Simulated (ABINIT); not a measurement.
# TiS (P-6m2) in ABINIT: reference runs, part 2 of 2

ABINIT 10.8.3 (patched build). The steps go on from the part before.

### Step 3. Single point, PBE (atoms moved at random, drawn with an rms of 0.05 Å)

Input file run.abi:

```
# Pseudopotentials
pp_dirpath "./"
pseudos "Ti.GGA_PBE-JTH.xml, S.GGA_PBE-JTH.xml"

# Structure
acell 6.1740579794 6.1740579795 6.0793663138
rprim
     1.0000000000     0.0000000000     0.0000000000
    -0.5000000000     0.8660254038     0.0000000000
     0.0000000000     0.0000000000     1.0000000000
ntypat 2
znucl 22 16
natom 2
typat 1 2
xred
     0.6646890000     0.3222850000    -0.0002640000
    -0.0030870000    -0.0075120000     0.4919900000
chkprim 0
chksymtnons 0
tolsym 1.0e-6

# Plane-wave basis
ecut 20.0
pawecutdg 40.0

# k points
kptopt 1
ngkpt 9 9 8
nshiftk 1
shiftk 0.0 0.0 0.0

# Exchange and correlation
ixc 11

# Bands and occupations
nband 13
occopt 3
tsmear 0.05 eV

# SCF cycle
nstep 100
tolvrs 1.0e-9

# Output
iomode 3
prtwf 0
prtden 0
prteig 0
prtebands 0
```

Potentials or basis: JTH PAW PBE v2.0.

Command:

```
$ abinit run.abi > log 2>&1
```

run.abo:

```text
.Version 10.8.3 of ABINIT
 Symmetries : space group P1 (#  1); Bravais aP (primitive triclinic)
================================================================================
 Values of the parameters that define the memory need of the present run
     intxc =       0    ionmov =       0      iscf =      17    lmnmax =      18
     lnmax =       6     mgfft =      27  mpssoang =       3    mqgrid =    3001
     natom =       2  nloc_mem =       2    nspden =       1   nspinor =       1
    nsppol =       1      nsym =       1    n1xccc =       1    ntypat =       2
    occopt =       3   xclevel =       2
       mpw =         870          nfft =       19683          nkpt =         325
 PAW method is used; the additional fine FFT grid is defined by:
   mgfftf=        36    nfftf =     46656
================================================================================
================================================================================

--------------------------------------------------------------------------------
------------- Echo of variables that govern the present computation ------------
--------------------------------------------------------------------------------
 -outvars: echo values of preprocessed input variables --------
            acell      6.1740579794E+00  6.1740579795E+00  6.0793663138E+00 Bohr
              amu      4.78800000E+01  3.20660000E+01
          chkprim           0
      chksymtnons           0
             ecut      2.00000000E+01 Hartree
                       outvar_i_n : Printing only first  50 k-points.
              ixc          11
                       outvar_i_n : Printing only first  50 k-points.
         kptrlatt        9    0    0      0    9    0      0    0    8
          kptrlen      4.86349305E+01
            natom           2
            nband          13
            ngfft          27      27      27
          ngfftdg          36      36      36
             nkpt         325
            nstep         100
             nsym           1
           ntypat           2
                       prtocc : prtvol=0, do not print more k-points.
           occopt           3
        pawecutdg      4.00000000E+01 Hartree
         pawxcdev           0
           prtden           0
        prtebands           0
           prteig           0
            prtwf           0
            rprim      1.0000000000E+00  0.0000000000E+00  0.0000000000E+00
                      -5.0000000000E-01  8.6602540380E-01  0.0000000000E+00
                       0.0000000000E+00  0.0000000000E+00  1.0000000000E+00
          spgroup           1
           tolsym      1.00000000E-06
           tolvrs      1.00000000E-09
           tsmear      1.83746611E-03 Hartree
            typat      1  2
           useylm           1
                       outvars : Printing only first  50 k-points.
           xangst      1.6451724108E+00  9.1189022577E-01 -8.4930439646E-04
                       2.1857372515E-03 -2.1254850136E-02  1.5827623864E+00
            xcart      3.1089252863E+00  1.7232227836E+00 -1.6049527068E-03
                       4.1304447886E-03 -4.0165845604E-02  2.9909874327E+00
             xred      6.6468900000E-01  3.2228500000E-01 -2.6400000000E-04
                      -3.0870000000E-03 -7.5120000000E-03  4.9199000000E-01
            znucl       22.00000   16.00000

================================================================================

 chkinp: Checking input parameters for consistency.

================================================================================
== DATASET  1 ==================================================================

--- !DatasetInfo
iteration_state: {dtset: 1, }
dimensions: {natom: 2, nkpt: 325, mband: 13, nsppol: 1, nspinor: 1, nspden: 1, mpw: 870, }
cutoff_energies: {ecut:  20.0, pawecutdg:  40.0, }
electrons: {nelect:   1.80000000E+01, charge:   0.00000000E+00, occopt:   3.00000000E+00, tsmear:   1.83746611E-03, }
meta: {optdriver: 0, ionmov: 0, optcell: 0, iscf: 17, paral_kgb: 0, }
[... 94 lines left out ...]
cartesian_forces: # hartree/bohr
- [ -1.79573036E-03,   1.83849587E-03,  -3.47087613E-03, ]
- [  1.79573036E-03,  -1.83849587E-03,   3.47087613E-03, ]
force_length_stats: {min:   4.31876090E-03, max:   4.31876090E-03, mean:   4.31876090E-03, }
...

 Integrated electronic density in atomic spheres:
 ------------------------------------------------
 Atom  Sphere_radius  Integrated_density
    1        2.30803         10.22634082
    2        1.90380          3.66343214

================================================================================

 ----iterations are completed or convergence reached----

 Mean square residual over all n,k,spin=   21.647E-08; max=  40.053E-05
 reduced coordinates (array xred) for    2 atoms
       0.664689000000      0.322285000000     -0.000264000000
      -0.003087000000     -0.007512000000      0.491990000000
 rms dE/dt=  1.6376E-02; max dE/dt=  2.1036E-02; dE/dt below (all hartree)
    1       0.011056802492     -0.015515027086      0.021035538893
    2      -0.011117084235      0.015232390549     -0.021165915953

 cartesian coordinates (angstrom) at end:
    1      1.64517241079808     0.91189022576609    -0.00084930439646
    2      0.00218573725153    -0.02125485013561     1.58276238642235

 cartesian forces (hartree/bohr) at end:
    1     -0.00179573036087     0.00183849587259    -0.00347087612980
    2      0.00179573036087    -0.00183849587259     0.00347087612980
 frms,max,avg= 2.4934378E-03 3.4708761E-03   4.882E-06  2.925E-05  1.072E-05 h/b

 cartesian forces (eV/Angstrom) at end:
    1     -0.09234016784837     0.09453925887928    -0.17847962666984
    2      0.09234016784837    -0.09453925887928     0.17847962666984
 frms,max,avg= 1.2821773E-01 1.7847963E-01   2.510E-04  1.504E-03  5.514E-04 e/A
 length scales=  6.174057979400  6.174057979500  6.079366313800 bohr
              =  3.267170779276  3.267170779329  3.217062107812 angstroms
 Fermi (or HOMO) energy (hartree) =   0.36389   Average Vxc (hartree)=  -0.42585
 Eigenvalues (hartree) for nkpt= 325  k points:
 kpt#   1, nband= 13, wtk=  0.00154, kpt=  0.0000  0.0000  0.0000 (reduced coord)
  -1.73962   -0.86942   -0.86298   -0.86297   -0.21570    0.24735    0.24789    0.26209
   0.28650    0.41111    0.41250    0.45850    0.46130
      occupation numbers for kpt#   1
   2.00000    2.00000    2.00000    2.00000    2.00000    2.00000    2.00000    2.00000
   2.00000    0.00000    0.00000    0.00000    0.00000
 prteigrs : prtvol=0 or 1, do not print more k-points.

--- !EnergyTerms
iteration_state     : {dtset: 1, }
comment             : Components of total free energy in Hartree
kinetic             :  1.23772328903877E+01
hartree             :  1.33303663174528E+01
xc                  : -7.00613445384470E+00
Ewald energy        : -5.26964570432180E+01
psp_core            :  2.57681485099181E+00
local_psp           : -3.94868425855044E+01
PAW spherical_terms :  1.82216999386165E+00
internal            : -6.90828500298732E+01
'-kT*entropy'       : -1.00160674577261E-04
total_energy        : -6.90829501905477E+01
total_energy_eV     : -1.87984284064686E+03
...

--- !EnergyTermsDC
iteration_state     : {dtset: 1, }
comment             : '"Double-counting" decomposition of free energy'
band_energy         : -7.24049131003134E+00
Ewald energy        : -5.26964570432180E+01
psp_core            :  2.57681485099181E+00
xc_dc               : -1.28252887434228E+01
PAW spherical_terms :  1.10257243723178E+00
internal            : -6.90828498084486E+01
'-kT*entropy'       : -1.00160674577261E-04
total_energy_dc     : -6.90829499691232E+01
total_energy_dc_eV  : -1.87984283462159E+03
...

--- !EnergyTermsWithPAWCore
iteration_state     : {dtset: 1, }
comment             : 'Components of total free energy, including PAW core contributions'
Total energy        : -1.25311564280183E+03
Total energy DC     : -1.25311564258041E+03
Total energy (eV)   : -3.40990137671615E+04
Total energy DC (eV): -3.40990137611362E+04
...

 Cartesian components of stress tensor (hartree/bohr^3)
  sigma(1 1)= -2.22889357E-05  sigma(3 2)=  1.73547108E-06
  sigma(2 2)= -6.46914760E-06  sigma(3 1)= -1.62511935E-06
  sigma(3 3)= -1.00857890E-05  sigma(2 1)=  7.69847921E-06

-Cartesian components of stress tensor (GPa)         [Pressure=  3.8094E-01 GPa]
- sigma(1 1)= -6.55763129E-01  sigma(3 2)=  5.10593218E-02
- sigma(2 2)= -1.90328893E-01  sigma(3 1)= -4.78126619E-02
- sigma(3 3)= -2.96734157E-01  sigma(2 1)=  2.26497078E-01

== END DATASET(S) ==============================================================
================================================================================

 -outvars: echo values of variables after computation  --------
            acell      6.1740579794E+00  6.1740579795E+00  6.0793663138E+00 Bohr
           etotal     -6.9082949969E+01
            fcart     -1.7957303609E-03  1.8384958726E-03 -3.4708761298E-03
                       1.7957303609E-03 -1.8384958726E-03  3.4708761298E-03
            rprim      1.0000000000E+00  0.0000000000E+00  0.0000000000E+00
                      -5.0000000000E-01  8.6602540380E-01  0.0000000000E+00
                       0.0000000000E+00  0.0000000000E+00  1.0000000000E+00
           strten     -2.2288935705E-05 -6.4691476004E-06 -1.0085788989E-05
                       1.7354710752E-06 -1.6251193454E-06  7.6984792141E-06
           xangst      1.6451724108E+00  9.1189022577E-01 -8.4930439646E-04
                       2.1857372515E-03 -2.1254850136E-02  1.5827623864E+00
             xred      6.6468900000E-01  3.2228500000E-01 -2.6400000000E-04
                      -3.0870000000E-03 -7.5120000000E-03  4.9199000000E-01
 Calculation completed.
```

Hardware: 1 thread of Intel Xeon Platinum 8259CL at 2.50GHz (Skylake/Cascade Lake), shared host.

Results:

- Free energy: -1879.8428 eV
- Pressure: 0.4 GPa
- Largest force: 0.222 eV/Å
- Band gap on the k mesh: none (metal or under the smearing width)
- Valence electrons inside the program's atomic spheres: Ti 10.23; S 3.66

Forces in eV/Å, atoms in the order of the input:
```
Ti  -0.092  0.095 -0.178
S    0.092 -0.095  0.178
```

Levels at points of the mesh, in eV from the Fermi level:
```tsv
k point	band 5	band 6	band 7	band 8	band 9	band 10	band 11	band 12	band 13
(0.00, 0.00, 0.00)	-15.77	-3.17	-3.16	-2.77	-2.11	1.28	1.32	2.57	2.65
(0.00, 0.00, 0.50)	-14.34	-7.91	-2.68	-2.57	-0.06	-0.05	1.69	1.79	1.93
```
